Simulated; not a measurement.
**MnRh2O4 — contact hyperfine fields**

Cell: a Materials Project structure (computed, not necessarily an observed phase), taken as it stands.

```
CELL_PARAMETERS angstrom
0.00000 4.30877 4.30877
4.30877 0.00000 4.30877
4.30877 4.30877 0.00000
ATOMIC_POSITIONS crystal
Mn 0.00000 0.00000 0.00000
Mn 0.25000 0.25000 0.25000
Rh 0.62500 0.62500 0.12500
Rh 0.62500 0.62500 0.62500
Rh 0.62500 0.12500 0.62500
Rh 0.12500 0.62500 0.62500
O 0.38684 0.83948 0.38684
O 0.38684 0.38684 0.38684
O 0.38684 0.38684 0.83948
O 0.86316 0.86316 0.41052
O 0.86316 0.41052 0.86316
O 0.83948 0.38684 0.38684
O 0.86316 0.86316 0.86316
O 0.41052 0.86316 0.86316
```

Atoms are numbered from 1 in the order listed; like atoms form one site, named after its first atom.

All values are calculated (DFT, PBE, plane waves and PAW with frozen cores, scalar-relativistic, collinear spin, 420 eV cutoff, Γ-centred 5×5×5 k-points, Fermi–Dirac smearing 0.02 eV), not measured. Start moments as typed (μB): 5 -5 0 0 0 0 0 0 0 0 0 0 0 0 by atom.

B_c = (2μ₀/3)μB(ρ↑ − ρ↓), with the spin density averaged over the Thomson radius around the nucleus, 7.77 T per e/Å³, positive along the up direction of the run. The valence column is what the valence and semicore waves of the PAW files give as listed; the rest comes from solving these waves and the inner shells again in each spin's potential.

Question: What moments and contact fields does each site carry?

Answer: The cell's net moment is 0.00 μB. One atom of each set is listed; on Mn and O some atoms of the set carry the same values with the opposite sign.

```
site  atom  m (μB)  B_c (T)  valence column (T)  rest (T)
  Mn     1    3.78    -27.8                41.6     -69.4
  Rh     3    0.00      0.0                 0.0       0.0
   O     7   -0.01     -2.6                -2.6       0.0
```

On Mn the field amounts to -7.4 T per μB of the site's moment: core polarisation sets it against the moment.

The magnetic order is the one that the run reached from its start moments, not necessarily the measured one. Semilocal functionals underestimate core polarisation, so for a given moment the contact field on a magnetic ion comes out too small, by up to a factor of two. Orbital and dipolar fields are left out; they are small for half-filled shells and for d³ or d⁸ ions in regular octahedra, but can rival the contact field on other open-shell ions. The zeros on Rh can come from up and down neighbours that cancel in this order.

Time and hardware: the run behind this (14 atoms in its input) took 2.1 min of wall time on one thread of AMD EPYC (Zen 3), with a peak memory of 0.66 GiB. Launch command: `dft run input.yaml --threads 1 --pin off --max-ram 3072MiB --backend cpu --events-out ev --progress --plain --runs-dir out`. The host was shared with other jobs. The program was a development build.
